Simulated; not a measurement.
Input file:

```yaml
crystal:
  lattice:
    - [2.082149689, -2.087942439, 0.0]
    - [2.082149689, 2.087942439, 0.0]
    - [0.0, 0.0, 5.1512621043]
  atoms:
    - { symbol: Cu, position: [0.0, 0.5, 0.0] }
    - { symbol: Cu, position: [0.5, 0.0, 0.5] }
    - { symbol: O, position: [0.5, 0.5, 0.25] }
    - { symbol: O, position: [0.5, 0.5, 0.75] }
basis:
  ecutwfc: 420
kpoints:
  mp_grid: { grid: [14, 14, 8] }
  band_path:
    path:
      - [[0.0, 0.0, 0.0], [-0.5, 0.5, 0.0], [-0.49861473, 0.50138527, 0.0]]
      - [[0.49861473, 0.49861473, 0.0], [0.0, 0.0, 0.0], [0.0, 0.0, 0.5], [0.49861473, 0.49861473, 0.5]]
      - [[-0.49861473, 0.50138527, 0.5], [-0.5, 0.5, 0.5], [-0.5, 0.5, 0.0]]
      - [[0.0, 0.0, 0.0], [0.0, 0.5, 0.0], [0.0, 0.5, 0.5], [0.0, 0.0, 0.5], [-0.5, 0.5, 0.5]]
    npoints: 14
hamiltonian:
  xc: pbe
scf:
  occupations: { method: gaussian, width: 0.1 }
  n_extra_bands: 10
output:
  forces: true
  stress: true
  eigenvalues: true
  populations: true
  dos: { projected: true, de: 0.02, nscf_kmesh: { grid: [21, 21, 12] } }
  bader: true
  write_density: true
  write_potential: true
  elf: true
  volumetric_format: npy
```

Launched with
```bash
dft run input.yaml --threads 1 --pin off --max-ram 2560MiB --backend cpu --events-out ev --progress --plain --runs-dir out
```

All numbers below come from an electronic-structure code, DFT PBE, scalar-relativistic, plane waves, PAW.

Part of what the program printed, abridged:

```
scf.n_extra_bands = 10 over 25 filled bands (N_el = 50.0): the run solves 35 bands
Pseudopotentials: kind: paw
Pseudopotential: Cu, paw, valence charge 19, recommended cutoff 420 eV (normal)
Pseudopotential: O, paw, valence charge 6, recommended cutoff 420 eV (normal)
Functional definition: PBE
Crystal: 4 atoms, lattice volume = 44.789 Å³
Basis set: ecut = 420 eV, 845 PW (Γ), exchange–correlation on 40×40×72 points (8 copies of the dense FFT grid, shifted against one another)
Bands: 35, of which v1, the nominal top of the filled ones, is band 25 counted from 1 (24 counted from 0)
Symmetry: 8 space group operations
Space group: Cccm (ITA 66), of the structure as read, at distance tolerance 3.6e-5 Å
k-points: 285 of 1568
Initial density: superposition of atomic densities (neutral atoms: chi_scale 0, normalization atom), corrected by the library's trained network
Initial wavefunctions: pseudopotential atomic-orbital guess
Functional: x = pbe(κ = 0.804, μ = 0.21951497), c = pbe(β = 0.06672455)
SCF iter   1: F=—  HF=-14382.571047 eV  |F-HF|=—  |Δ(HF+E_count)|=         —  Δρ=5.59e-3  dr2=4.54e-3  ethr=1.77e-3  ⟨swp⟩=4.9  Hψ=36716  notcnv=0  defer=128
SCF iter   2: F=—  HF=-14382.570599 eV  |F-HF|=—  |Δ(HF+E_count)|=   4.48e-4  Δρ=1.62e-3  dr2=4.78e-4  ethr=9.08e-6  ⟨swp⟩=2.0  Hψ=16766  notcnv=0  defer=230
SCF iter   3: F=—  HF=-14382.570517 eV  |F-HF|=—  |Δ(HF+E_count)|=   8.18e-5  Δρ=5.87e-4  dr2=9.52e-5  ethr=9.56e-7  ⟨swp⟩=2.0  Hψ=13908  notcnv=0  defer=230
SCF iter   4: F=—  HF=-14382.570373 eV  |F-HF|=—  |Δ(HF+E_count)|=   1.44e-4  Δρ=5.69e-4  dr2=9.15e-5  ethr=1.90e-7  ⟨swp⟩=2.0  Hψ=16155  notcnv=0  defer=230
SCF iter   5: F=—  HF=-14382.570359 eV  |F-HF|=—  |Δ(HF+E_count)|=   1.40e-5  Δρ=2.90e-4  dr2=2.28e-5  ethr=1.83e-7  ⟨swp⟩=1.0  Hψ=9036  notcnv=0  defer=230
SCF iter   6: F=—  HF=-14382.570355 eV  |F-HF|=—  |Δ(HF+E_count)|=   4.20e-6  Δρ=7.86e-5  dr2=1.69e-6  ethr=4.57e-8  ⟨swp⟩=2.2  Hψ=11068  notcnv=0  defer=230
SCF iter   7: F=-14382.570355 eV  HF=-14382.570355 eV  |F-HF|=3.36e-8  |Δ(HF+E_count)|=   2.79e-7  Δρ=1.12e-5  dr2=3.46e-8  ethr=2.00e-10  ⟨swp⟩=9.8  Hψ=69524  notcnv=0
SCF 1 converged in 7 iterations: F = -14382.570355 eV  dr2 = 3.46e-8
SCF converged after 7 iterations
Free energy (F): -14382.570355 eV
Harris-Foulkes:  -14382.570355 eV  (|F-HF|=3.36e-8)
Internal energy: -14382.557419 eV  (E = F + TS)
E sigma→0 (E₀):  -14382.563887 eV
Entropy (-TS):   -0.012935 eV (-3.234 meV/atom)
Fermi energy:    10.698708 eV
--- Per-component energies (eV) ---
  E_band       = -934.344427
  E_kinetic    = 941.020894
  E_local      = -10195.845534  (includes V_loc(G=0)·N_el)
  E_nonlocal   = 876.020590
  E_hartree    = 4412.944106
  E_xc         = -323.248116
  E_vxc        = -414.858927  (∫ρ·V_xc dr)
  E_paw        = -3637.431777  (= ΣΔE_a)
  E_vpaw       = -966.554475  (= ΣTr[D̂ρ^β])
  E_aug_tail   = 0.005529  (compensation charges beyond the density's cutoff)
  E_ewald      = -6456.023110
  E_smearing   = -0.012935  (= −TS)
--- Forces (eV/Å), atoms counted from 1 ---
  atom   1  Cu     0.00000000     0.00000000     0.00000000
  atom   2  Cu     0.00000000     0.00000000     0.00000000
  atom   3  O      0.00000000     0.00000000     0.00000000
  atom   4  O      0.00000000     0.00000000     0.00000000
--- Stress (GPa, compression-positive) ---
        0.027680       0.000000       0.000000
        0.000000      -0.016678       0.000000
        0.000000       0.000000       0.003916
  P = ⅓ Tr σ = 0.0050 GPa (0.050 kbar)
--- Band table (eV; the first three rows and the last of 285) ---
  k-point 0: bands = ["-102.0050", "-102.0048", "-59.4993", "-59.4993", "-59.4653", "-59.4599", "-59.1619", "-59.1619", "-9.0809", "-7.7773", "2.6276", "5.2868", "5.2925", "6.9952", "7.2255", "7.2259", "7.4447", "7.7393", "8.2333", "8.3223", "8.3246", "8.3410", "8.4313", "8.8004", "11.3512", "11.3578", "12.0367", "16.7191", "17.9000", "23.7932", "25.0148", "25.0179", "25.3330", "26.3936", "26.4383"]
  k-point 1: bands = ["-102.0050", "-102.0048", "-59.4993", "-59.4993", "-59.4651", "-59.4601", "-59.1619", "-59.1619", "-9.0395", "-7.8381", "2.7811", "5.2922", "5.2975", "6.9894", "7.1460", "7.1460", "7.4279", "7.4453", "8.2888", "8.3444", "8.4279", "8.4492", "8.4517", "8.7621", "11.2843", "11.2906", "12.2594", "16.2178", "18.5355", "23.8438", "25.0844", "25.0927", "25.0948", "26.3791", "26.3814"]
  k-point 2: bands = ["-102.0050", "-102.0048", "-59.4993", "-59.4993", "-59.4645", "-59.4607", "-59.1619", "-59.1619", "-8.9189", "-8.0048", "3.2207", "5.3055", "5.3096", "6.5486", "6.9936", "6.9937", "7.1875", "7.4414", "8.3343", "8.3542", "8.4180", "8.6614", "8.7310", "8.7337", "11.1072", "11.1127", "12.7905", "15.4799", "19.6530", "23.9994", "24.4313", "25.2957", "25.2966", "25.9029", "26.3391"]
  k-point 284: bands = ["-102.0039", "-102.0039", "-59.5096", "-59.5096", "-59.4607", "-59.4607", "-59.1701", "-59.1701", "-7.7546", "-7.7546", "4.8884", "4.8884", "5.0155", "5.0155", "5.3235", "5.3235", "7.8300", "7.8300", "8.3579", "8.3579", "8.8021", "8.8021", "9.2840", "9.2840", "10.1756", "10.1756", "14.6472", "14.6472", "20.9838", "20.9838", "22.0382", "22.0382", "26.0634", "26.0634", "26.8597"]
--- Löwdin populations: 4 sites ---
  site symbol q [e]
     0     Cu     18.0142
     1     Cu     18.0142
     2      O      6.8759
     3      O      6.8759
  spilling = 0.004396 (of n_electrons = 50.000000)
--- Bader charges: 4 sites ---
  site symbol charge [e]  shift [e]
     0     Cu      0.9730     0.0062
     1     Cu      0.9730     0.0062
     2      O     -0.9730     0.0062
     3      O     -0.9730     0.0062
  estimated error of the sums over rays = 2.2e-4 e
```

Self-consistency was reached.

The run took 120 s on 1 thread of Arm Neoverse V1, with other jobs on the host, peak memory 0.9 GiB.

Spin polarisation was left out, and a magnetic state may lie lower.